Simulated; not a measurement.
# S on a Cl site in RbCl

What does a S on a Cl site cost in RbCl, and how do its neighbours move? It is set in a cell of 32 host atoms, in the charges +1, 0, -1.

Computed with an electronic-structure code (DFT PBEsol, scalar-relativistic, plane waves, PAW, unless a step's input says otherwise).

**Measured values to compare with.**

From a printed reference work, data compilation, for a bulk crystal of RbCl at 300.15 K: lattice constant a 6.581 Å.

The runs below are set against these values where they give the same quantity.

### 1 The starting structure

The structure is cubic, space group Fm-3m (No. 225). Conventional cell: a = 6.617 Å, b = 6.617 Å, c = 6.617 Å, α = 90.00°, β = 90.00°, γ = 90.00°. Rb (site symmetry m-3m) has 6 Cl at 3.31 Å as nearest neighbours. Cl (site symmetry m-3m) has 6 Rb at 3.31 Å as nearest neighbours.

As a file:

```
Rb Cl
1.0
     0.00000    3.30871    3.30871
     3.30871    0.00000    3.30871
     3.30871    3.30871    0.00000
Rb Cl
1 1
Direct
  0.00000 0.00000 0.00000
  0.50000 0.50000 0.50000
```

The structure comes from the Materials Project (structure only).

### 2 Quick check of gap, pressure and forces

The input, input.yaml:

```yaml
crystal:
  lattice:
    - [0.0, 3.308707329, 3.308707329]
    - [3.308707329, 0.0, 3.308707329]
    - [3.308707329, 3.308707329, 0.0]
  atoms:
    - { symbol: Rb, position: [0.0, 0.0, 0.0] }
    - { symbol: Cl, position: [0.5, 0.5, 0.5] }
basis:
  ecutwfc: 420
kpoints:
  mp_grid: { grid: [6, 6, 6] }
hamiltonian:
  xc: pbesol
scf:
  occupations: { method: gaussian, width: 0.1 }
output:
  forces: true
  stress: true
  eigenvalues: true
```

Run with:

```
> dft run input.yaml --threads 4 --pin off --max-ram 6144MiB --backend cpu --events-out ev --progress --plain --runs-dir out
```

Output (excerpt; [...] marks lines left out):

```text
[...]
SCF converged after 6 iterations
Free energy (F): -4281.678229 eV
[...]
E sigma→0 (E₀):  -4281.678229 eV
Fermi energy:    3.219989 eV
[...]
--- Forces (eV/Å), atoms counted from 1 ---
  atom   1  Rb    -0.00000000     0.00000000    -0.00000000
  atom   2  Cl     0.00000000    -0.00000000    -0.00000000
[...]
--- Stress (GPa, compression-positive) ---
       -0.512088       0.000000       0.000000
        0.000000      -0.512088      -0.000000
        0.000000      -0.000000      -0.512088
  P = ⅓ Tr σ = -0.5121 GPa (-5.121 kbar)
--- Band table (eV; the first three rows and the last of 16) ---
  k-point 0: bands = ["-23.0965", "-11.1338", "-7.1507", "-7.1507", "-7.1507", "0.8190", "0.8190", "0.8190", "5.6186", "8.7082", "8.7082", "8.7082"]
[...]
```

Wall time 0.39 s (4 threads of an Arm CPU, shared host); peak memory 0.3 GiB.

Read-out: pressure -0.5 GPa, largest force 0.00 eV/Å, gap on this mesh 4.80 eV.

### 3 The relaxation

input.yaml, as its differences from that of step 2:

```diff
@@ -15,3 +15,3 @@
 scf:
-  occupations: { method: gaussian, width: 0.1 }
+  occupations: { method: gaussian, width: 0.02 }
 output:
@@ -20 +20,6 @@
   eigenvalues: true
+relax:
+  adjacent_minimum: "off"
+  f_tol: 0.005
+  max_steps: 80
+  cell: { stress_tol: 0.05 }
```

Run with:

```
> dft run input.yaml --threads 4 --pin off --max-ram 6144MiB --backend cpu --events-out ev --progress --plain --runs-dir out
```

Output (excerpt; [...] marks lines left out):

```text
Warning: RAYON_NUM_THREADS=4 ignored (pool sized by the plan → 4); use --threads N
[...]
Pseudopotentials: kind: paw
Pseudopotential: Rb, paw, valence charge 9, recommended cutoff 420 eV (normal), Rb.paw
Pseudopotential: Cl, paw, valence charge 7, recommended cutoff 420 eV (normal), Cl.paw
Functional definition: PBEsol
[...]
Crystal: 2 atoms, lattice volume = 72.444 Å³
[...]
  F+E_penalty+E_count = -4281.68221361 eV   max|allowed force component| = 4.824e-30 eV/Å   (the final SCF, on the basis selected at the relaxed cell)
  cell:  # Å, volume = 69.9410 Å³
    - [-9.17166965921206e-34, 3.270147322486745, 3.270147322486745]
    - [3.270147322486745, -8.406866365672224e-34, 3.270147322486745]
    - [3.270147322486745, 3.270147322486745, 9.426935749462338e-34]
  atoms:
    - { symbol: Rb, position: [3.031662860940124e-36, -3.334829147070642e-36, -8.18548972452587e-36] }
    - { symbol: Cl, position: [0.5, 0.5, 0.5] }
```

Wall time 1.4 s (4 threads of an Arm CPU, shared host); peak memory 0.32 GiB.

Relaxation path:

```csv
step,E - E(step 1) (eV/cell),largest force component (eV/Å),pressure (GPa),volume (Å³)
1,0.0000,0.0000,-0.51,72.44
2,-0.0028,0.0000,-0.29,71.31
3,-0.0040,0.0000,0.02,69.94
4,-0.0040,0.0000,0.02,69.94
```

Step 1 is the start. Step 4 repeats the geometry before it on a plane-wave basis chosen anew for that cell, so its energy need not be comparable with the rows above.

Lengths and angles in the start's conventional setting:

|  | before | after | change |
| --- | --- | --- | --- |
| a (Å) | 6.617 | 6.540 | -1.2 % |
| b (Å) | 6.617 | 6.540 | -1.2 % |
| c (Å) | 6.617 | 6.540 | -1.2 % |
| volume (Å³/atom) | 36.22 | 34.97 | -3.5 % |
| shortest distance (Å) | 3.309 | 3.270 | -1.2 % |
| space group (0.01 Å) | Fm-3m | Fm-3m | same |

The run keeps the 48 symmetry operations of the start, so it could not have lowered the symmetry.

### 4 Band edges over the zone of the host

The input, input.yaml:

```yaml
crystal:
  lattice:
    - [0.0, 3.2701473225, 3.2701473225]
    - [3.2701473225, 0.0, 3.2701473225]
    - [3.2701473225, 3.2701473225, 0.0]
  atoms:
    - { symbol: Rb, position: [0.0, 0.0, 0.0] }
    - { symbol: Cl, position: [0.5, 0.5, 0.5] }
basis:
  ecutwfc: 420
  xc_grid: 2
kpoints:
  mp_grid: { grid: [6, 6, 6] }
  band_path: { path: [VBM, CBM], npoints: 2 }
hamiltonian:
  xc: pbesol
scf:
  occupations: { method: gaussian, width: 0.01 }
output:
  forces: true
  stress: true
  eigenvalues: true
```

Run with:

```
> dft run input.yaml --threads 4 --pin off --max-ram 6144MiB --backend cpu --events-out ev --progress --plain --runs-dir out
```

Output (excerpt; [...] marks lines left out):

```text
[...]
SCF converged after 6 iterations
Free energy (F): -4281.682214 eV
[...]
E sigma→0 (E₀):  -4281.682214 eV
Fermi energy:    3.500239 eV
[...]
--- Forces (eV/Å), atoms counted from 1 ---
  atom   1  Rb    -0.00000000     0.00000000    -0.00000000
  atom   2  Cl     0.00000000    -0.00000000     0.00000000
[...]
--- Stress (GPa, compression-positive) ---
        0.021795       0.000000      -0.000000
       -0.000000       0.021795       0.000000
       -0.000000       0.000000       0.021795
  P = ⅓ Tr σ = 0.0218 GPa (0.218 kbar)
--- Band table (eV; the first three rows and the last of 16) ---
  k-point 0: bands = ["-22.7818", "-10.9354", "-6.8364", "-6.8364", "-6.8364", "1.0495", "1.0495", "1.0495", "5.9509", "8.9545", "8.9545", "8.9545"]
[...]
```

Wall time 0.75 s (4 threads of an Arm CPU, shared host); peak memory 0.3 GiB.

bands.tsv puts the valence top at k = (0.000, 0.000, 0.000) and the conduction bottom at (0.000, 0.000, 0.000) (fractions of the reciprocal vectors), 4.901 eV apart.

### 5 Dielectric tensors of the host

The input, input.yaml:

```yaml
crystal:
  lattice:
    - [0.0, 3.2701473225, 3.2701473225]
    - [3.2701473225, 0.0, 3.2701473225]
    - [3.2701473225, 3.2701473225, 0.0]
  atoms:
    - { symbol: Rb, position: [0.0, 0.0, 0.0] }
    - { symbol: Cl, position: [0.5, 0.5, 0.5] }
basis:
  ecutwfc: 420
kpoints:
  mp_grid: { grid: [6, 6, 6] }
hamiltonian:
  xc: pbesol
scf:
  occupations: { method: fixed }
output: {}
phonons:
  method: dfpt
  dielectric: true
  rigid_motions: translations
```

Run with:

```
> dft run input.yaml --threads 4 --pin off --max-ram 6144MiB --backend cpu --events-out ev --progress --plain --runs-dir out
```

Output:

```text
Warning: RAYON_NUM_THREADS=4 ignored (pool sized by the plan → 4); use --threads N
Engine: dft, aarch64-unknown-linux-gnu
[... 4 set-up lines as earlier in the session ...]
  exchange = pbesol_x
  correlation = pbesol_c
Crystal: 2 atoms, lattice volume = 69.941 Å³
Basis set: ecut = 420 eV, 1363 PW (Γ), exchange–correlation on 64×64×64 points (8 copies of the dense FFT grid, shifted against one another)
Bands: 12, of which v1, the nominal top of the filled ones, is band 8 counted from 1 (7 counted from 0)
Symmetry: 48 space group operations
k-points: 30 of 216 (irreducible under 8 space group operations, time reversal used)
Non-local potential: Rb, projectors of the file, l = 0: 3, l = 1: 2, l = 2: 2
Non-local potential: Cl, projectors of the file, l = 0: 2, l = 1: 2, l = 2: 2
PAW form: soft (Blöchl's): semilocal exchange-correlation on the pseudo side does not see the compensation charge
PAW frozen core: Rb, regenerated for the run's functional, and the local potential with it (the file was generated under x = pbe(κ = 0.804, μ = 0.2195149727645171), c = pbe(β = 0.06672455060314922))
PAW frozen core: Cl, regenerated for the run's functional, and the local potential with it (the file was generated under x = pbe(κ = 0.804, μ = 0.2195149727645171), c = pbe(β = 0.06672455060314922))
PAW one-centre angular grid: Rb, 110 points (default); XC on 64 Gauss nodes
PAW one-centre angular grid: Cl, 110 points (default); XC on 64 Gauss nodes
Initial density: superposition of atomic densities (neutral atoms: chi_scale 0, normalization atom), corrected by the library's trained network
Initial wavefunctions: pseudopotential atomic-orbital guess
Functional: x = pbesol(κ = 0.804, μ = 0.12345679012345678), c = pbesol(β = 0.046)
SCF iter   1: F=—  HF=-4281.684690 eV  |F-HF|=—  |Δ(HF+E_count)|=         —  Δρ=2.91e-3  dr2=9.41e-3  ethr=1.77e-3  ⟨swp⟩=6.2  Hψ=2056  notcnv=0  defer=58
preconditioner: auto → none  [insulator: Δε(μ)=4.826 eV  Ē_g=13.679 eV  n_scr=14 (ndim 8)  ℏωp=16.6 eV  f_vac=0.095  ε∞_Penn≈2.5]
SCF iter   2: F=—  HF=-4281.682291 eV  |F-HF|=—  |Δ(HF+E_count)|=   2.40e-3  Δρ=9.61e-4  dr2=4.24e-4  ethr=5.88e-5  ⟨swp⟩=2.2  Hψ=846  notcnv=0  defer=60
SCF iter   3: F=—  HF=-4281.682211 eV  |F-HF|=—  |Δ(HF+E_count)|=   8.01e-5  Δρ=4.14e-4  dr2=6.67e-5  ethr=2.65e-6  ⟨swp⟩=2.0  Hψ=511  notcnv=0  defer=60
SCF iter   4: F=—  HF=-4281.682221 eV  |F-HF|=—  |Δ(HF+E_count)|=   9.51e-6  Δρ=7.45e-5  dr2=2.51e-6  ethr=4.17e-7  ⟨swp⟩=1.3  Hψ=405  notcnv=0  defer=53
SCF iter   5: F=—  HF=-4281.682211 eV  |F-HF|=—  |Δ(HF+E_count)|=   9.22e-6  Δρ=7.25e-6  dr2=3.01e-8  ethr=1.57e-8  ⟨swp⟩=2.1  Hψ=536  notcnv=0  defer=18
SCF iter   6: F=—  HF=-4281.682214 eV  |F-HF|=—  |Δ(HF+E_count)|=   2.27e-6  Δρ=6.65e-7  dr2=1.52e-10  ethr=1.88e-10  ⟨swp⟩=2.8  Hψ=572  notcnv=0  defer=5
SCF iter   7: F=-4281.682214 eV  HF=-4281.682214 eV  |F-HF|=6.37e-12  |Δ(HF+E_count)|=  5.02e-10  Δρ=1.22e-7  dr2=4.21e-12  ethr=1.00e-12  ⟨swp⟩=9.0  Hψ=2440  notcnv=0
SCF 1 converged in 7 iterations: F = -4281.682214 eV  dr2 = 4.21e-12
NSCF: frozen V_eff on 2 k-points
DFPT response loops at Γ: preconditioner auto → none (the input reference at scf.mixing.eps_inf says where Resta's filter doesn't serve); β = 0.50; Broyden in place of MSR1
SCF converged after 7 iterations
Free energy (F): -4281.682214 eV
Harris-Foulkes:  -4281.682214 eV  (|F-HF|=6.37e-12)
Internal energy: -4281.682214 eV  (E = F + TS)
E sigma→0 (E₀):  -4281.682214 eV
Fermi energy:    1.049531 eV
--- Per-component energies (eV) ---
  E_band       = -104.612074
  E_kinetic    = 354.501193
  E_local      = -802.603545  (includes V_loc(G=0)·N_el)
  E_nonlocal   = 203.581478
  E_hartree    = 216.975183
  E_xc         = -235.964661
  E_vxc        = -258.586220  (∫ρ·V_xc dr)
  E_paw        = -3211.085263  (= ΣΔE_a)
  E_vpaw       = -35.455427  (= ΣTr[D̂ρ^β])
  E_aug_tail   = 0.000093  (compensation charges beyond the density's cutoff)
  E_ewald      = -807.288795
  E_core_change = 0.202103  (= ΣΔE_core)
  E_smearing   = -0.000000  (= −TS)
  E_closure    = 0.000000  (closes the sum)
  Σ components = -4281.682214   (vs F -4281.682214, Δ=0.00e0)
--- Band table (eV; the first three rows and the last of 30) ---
  k-point 0: bands = ["-22.7818", "-10.9354", "-6.8364", "-6.8364", "-6.8364", "1.0495", "1.0495", "1.0495", "5.9509", "8.9544", "8.9544", "8.9544"]
  k-point 1: bands = ["-22.7773", "-10.9531", "-6.8396", "-6.8396", "-6.8284", "0.7752", "0.9534", "0.9534", "6.5914", "8.7729", "9.3066", "9.3066"]
  k-point 2: bands = ["-22.7683", "-10.9883", "-6.8460", "-6.8460", "-6.8129", "0.3264", "0.7724", "0.7724", "7.9460", "8.7767", "10.2844", "10.2844"]
  k-point 29: bands = ["-22.7587", "-10.9117", "-7.0784", "-6.9917", "-6.8538", "0.6684", "0.7596", "0.8681", "7.8349", "9.5329", "9.8267", "10.8702"]
--- Phonons (Γ-DFPT): 2 representative perturbations + reference, on 30 of 216 k-points (Σ response iterations 6) ---
  k mesh reduced under 8 symmetry operations, with k and −k counted as one. Each operation leaves every solved perturbation unchanged. A smaller set is not considered because the run solves the response to a homogeneous field
  ASR residual: 1.037e-4 → 0.000e0 eV/Å²; symmetrization residual: 3.920e-6 eV/Å²
  ASR residual per site (eV/Å²): 5.45e-5 1.04e-4
  Γ frequencies (cm⁻¹): 0.00 0.00 0.00 113.24 113.24 113.24
  ε∞ (high-frequency dielectric tensor):
        2.392279    -0.000000    -0.000000
        0.000000     2.392279    -0.000000
       -0.000000    -0.000000     2.392279
  ε⁰ (static dielectric tensor: ions relaxed, cell fixed):
        5.366547    -0.000000    -0.000000
        0.000000     5.366547    -0.000000
       -0.000000    -0.000000     5.366547
  ε⁰ − ε∞ (ionic part):
        2.974268    -0.000000    -0.000000
       -0.000000     2.974268     0.000000
       -0.000000     0.000000     2.974268
  softest optical mode at Γ: 113.24 cm⁻¹; the repairs (sum rule, projections) moved no ω² at Γ by more than (0.99 cm⁻¹)²
  Born effective charges Z* (e; rows j = field, columns β = displacement):
    site 0:
         1.16549    0.00000   -0.00000
        -0.00000    1.16549   -0.00000
        -0.00000   -0.00000    1.16549
    site 1:
        -1.16549   -0.00000    0.00000
         0.00000   -1.16549    0.00000
         0.00000    0.00000   -1.16549
  Z* charge neutrality: 3.512e-5 e pre-enforcement
  k-mesh period / interband length: 27.7 Å / 1.21 Å = 22.98 at k = (0.0000, 0.0000, 0.0000), direct gap 4.901 eV — 14 or more, which is no proof of convergence
  optical modes at Γ without the LO–TO term, one row a degenerate level:
      ω (cm⁻¹)  modes    IR ((D/Å)²/amu)
        113.24      3             3.7521
  optical modes at Γ + LO–TO along q̂ = [1.0000, 0.0000, 0.0000]:
      ω (cm⁻¹)  modes    IR ((D/Å)²/amu)
        113.24      2             2.5014
        169.61      1             1.2507
  optical modes at Γ + LO–TO along q̂ = [0.0000, 1.0000, 0.0000]:
      ω (cm⁻¹)  modes    IR ((D/Å)²/amu)
        113.24      2             2.5014
        169.61      1             1.2507
  optical modes at Γ + LO–TO along q̂ = [0.0000, 0.0000, 1.0000]:
      ω (cm⁻¹)  modes    IR ((D/Å)²/amu)
        113.24      2             2.5014
        169.61      1             1.2507
```

Run time: 3.2 s. Hardware: 4 threads of an Arm CPU, shared host; peak memory 0.43 GiB.

The static tensor (mean 5.37) goes into the defect inputs, where it screens the image charges.

### 6 Host supercell without the defect

The input, input.yaml:

```yaml
crystal:
  lattice:
    - [-6.540294645, 6.540294645, -6.540294645]
    - [6.540294645, -6.540294645, -6.540294645]
    - [-6.540294645, -6.540294645, 6.540294645]
  atoms:
    - { symbol: Rb, position: [0.5, 0.25, 0.25] }
    - { symbol: Rb, position: [0.25, 0.25, 0.5] }
    - { symbol: Rb, position: [0.0, 0.25, 0.75] }
    - { symbol: Rb, position: [0.75, 0.0, 0.25] }
    - { symbol: Rb, position: [0.75, 0.25, 0.0] }
    - { symbol: Rb, position: [0.5, 0.0, 0.5] }
    - { symbol: Rb, position: [0.25, 0.0, 0.75] }
    - { symbol: Rb, position: [0.0, 0.75, 0.25] }
    - { symbol: Rb, position: [1.0, 1.0, 1.0] }
    - { symbol: Rb, position: [0.75, 0.75, 0.5] }
    - { symbol: Rb, position: [0.5, 0.75, 0.75] }
    - { symbol: Rb, position: [0.25, 0.5, 0.25] }
    - { symbol: Rb, position: [0.25, 0.75, 0.0] }
    - { symbol: Rb, position: [0.0, 0.5, 0.5] }
    - { symbol: Rb, position: [0.75, 0.5, 0.75] }
    - { symbol: Rb, position: [0.5, 0.5, 0.0] }
    - { symbol: Cl, position: [0.75, 0.25, 0.5] }
    - { symbol: Cl, position: [0.5, 0.25, 0.75] }
    - { symbol: Cl, position: [0.25, 0.25, 0.0] }
    - { symbol: Cl, position: [0.0, 0.0, 0.5] }
    - { symbol: Cl, position: [0.0, 0.25, 0.25] }
    - { symbol: Cl, position: [0.75, 0.0, 0.75] }
    - { symbol: Cl, position: [0.5, 0.0, 0.0] }
    - { symbol: Cl, position: [0.25, 0.75, 0.5] }
    - { symbol: Cl, position: [0.25, 0.0, 0.25] }
    - { symbol: Cl, position: [0.0, 0.75, 0.75] }
    - { symbol: Cl, position: [0.75, 0.75, 0.0] }
    - { symbol: Cl, position: [0.5, 0.5, 0.5] }
    - { symbol: Cl, position: [0.5, 0.75, 0.25] }
    - { symbol: Cl, position: [0.25, 0.5, 0.75] }
    - { symbol: Cl, position: [0.0, 0.5, 0.0] }
    - { symbol: Cl, position: [0.75, 0.5, 0.25] }
basis:
  ecutwfc: 420
  xc_grid: 2
kpoints:
  mp_grid: { grid: [2, 2, 2], shift: [0.5, 0.5, 0.5] }
hamiltonian:
  xc: pbesol
scf:
  occupations: { method: gaussian, width: 0.01 }
output:
  forces: true
  stress: true
  eigenvalues: true
```

Run with:

```
> dft run input.yaml --threads 4 --pin off --max-ram 6144MiB --backend cpu --events-out ev --progress --plain --runs-dir out
```

Output (excerpt; [...] marks lines left out):

```text
Warning: RAYON_NUM_THREADS=4 ignored (pool sized by the plan → 4); use --threads N
[...]
[... 4 set-up lines as earlier in the session ...]
[...]
Crystal: 32 atoms, lattice volume = 1119.056 Å³
[...]
  atom   4  Rb     0.00000000     0.00000000     0.00000000
  atom   5  Rb    -0.00000000     0.00000000     0.00000000
  atom   6  Rb    -0.00000000     0.00000000    -0.00000000
  atom   7  Rb    -0.00000000    -0.00000000    -0.00000000
  atom   8  Rb    -0.00000000     0.00000000     0.00000000
[...]
--- Stress (GPa, compression-positive) ---
        0.022045       0.000000      -0.000000
       -0.000000       0.022045       0.000000
        0.000000      -0.000000       0.022045
  P = ⅓ Tr σ = 0.0220 GPa (0.220 kbar)
--- Band table (eV) ---
[...]
```

Wall time 5.3 s (4 threads of an Arm CPU, shared host); peak memory 1.9 GiB.

The supercell's rows, in vectors of the relaxed cell: 1 -3 1; -3 1 1; 1 1 -3.

### 7 Setting up the defect

The atom at (0.750, 0.250, 0.500) of the supercell is replaced. The other atoms start on their ideal sites. Its neighbours are 6 Rb at 3.27 Å.

### 8 Charge state 0

input.yaml, as its differences from that of step 6:

```diff
@@ -6,8 +6,8 @@
   atoms:
-    - { symbol: Rb, position: [0.5, 0.25, 0.25] }
+    - { symbol: Rb, position: [0.5, 0.25, 0.25], spin: 0.143 }
     - { symbol: Rb, position: [0.25, 0.25, 0.5] }
-    - { symbol: Rb, position: [0.0, 0.25, 0.75] }
-    - { symbol: Rb, position: [0.75, 0.0, 0.25] }
+    - { symbol: Rb, position: [0.0, 0.25, 0.75], spin: 0.143 }
+    - { symbol: Rb, position: [0.75, 0.0, 0.25], spin: 0.143 }
     - { symbol: Rb, position: [0.75, 0.25, 0.0] }
-    - { symbol: Rb, position: [0.5, 0.0, 0.5] }
+    - { symbol: Rb, position: [0.5, 0.0, 0.5], spin: 0.143 }
     - { symbol: Rb, position: [0.25, 0.0, 0.75] }
@@ -19,6 +19,6 @@
     - { symbol: Rb, position: [0.25, 0.75, 0.0] }
-    - { symbol: Rb, position: [0.0, 0.5, 0.5] }
-    - { symbol: Rb, position: [0.75, 0.5, 0.75] }
+    - { symbol: Rb, position: [0.0, 0.5, 0.5], spin: 0.143 }
+    - { symbol: Rb, position: [0.75, 0.5, 0.75], spin: 0.143 }
     - { symbol: Rb, position: [0.5, 0.5, 0.0] }
-    - { symbol: Cl, position: [0.75, 0.25, 0.5] }
+    - { symbol: S, position: [0.75, 0.25, 0.5], spin: 0.143 }
     - { symbol: Cl, position: [0.5, 0.25, 0.75] }
@@ -38,2 +38,10 @@
     - { symbol: Cl, position: [0.75, 0.5, 0.25] }
+  host:
+    lattice:
+      - [0.0, 3.2701473225, 3.2701473225]
+      - [3.2701473225, 0.0, 3.2701473225]
+      - [3.2701473225, 3.2701473225, 0.0]
+    atoms:
+      - { symbol: Rb, position: [0.0, 0.0, 0.0] }
+      - { symbol: Cl, position: [0.5, 0.5, 0.5] }
 basis:
@@ -49,3 +57,13 @@
   forces: true
-  stress: true
+  stress: false
   eigenvalues: true
+  populations: true
+  charged_corrections:
+    defect_position: [0.75, 0.25, 0.5]
+    epsilon: [[5.3665, 0.0, 0.0], [0.0, 5.3665, 0.0], [0.0, 0.0, 5.3665]]
+magnetization:
+  spin_polarized: true
+relax:
+  adjacent_minimum: "off"
+  f_tol: 0.025
+  max_steps: 45
```

Run with:

```
> dft run input.yaml --threads 4 --pin off --max-ram 6144MiB --backend cpu --events-out ev --progress --plain --runs-dir out
```

Output (excerpt; [...] marks lines left out):

```text
Warning: RAYON_NUM_THREADS=4 ignored (pool sized by the plan → 4); use --threads N
[...]
[... 2 set-up lines as earlier in the session ...]
Pseudopotential: S, paw, valence charge 6, recommended cutoff 420 eV (normal), S.paw
[... 2 set-up lines as earlier in the session ...]
[...]
Crystal: 32 atoms, lattice volume = 1119.056 Å³
[...]
Fermi energy:    2.243488 eV
[...]
--- Forces (eV/Å), atoms counted from 1 ---
  atom   1  Rb     0.01255320     0.00000000     0.00000000
  atom   2  Rb    -0.00000000     0.00000000     0.00000000
  atom   3  Rb    -0.01255320    -0.00000000     0.00000000
  atom   4  Rb    -0.00000000     0.01255320     0.00000000
  atom   5  Rb    -0.00000000     0.00000000     0.00000000
  atom   6  Rb    -0.00000000     0.00000000     0.01255320
  atom   7  Rb     0.00000000    -0.00000000    -0.00000000
  atom   8  Rb     0.00000000     0.00000000     0.00000000
[...]
```

(Continued in part 2 of 2.)

Hardware used for the timed run behind this: 4 threads of Intel Xeon 6975P-C (Granite Rapids). The machine was shared with other jobs. The program was a development build.
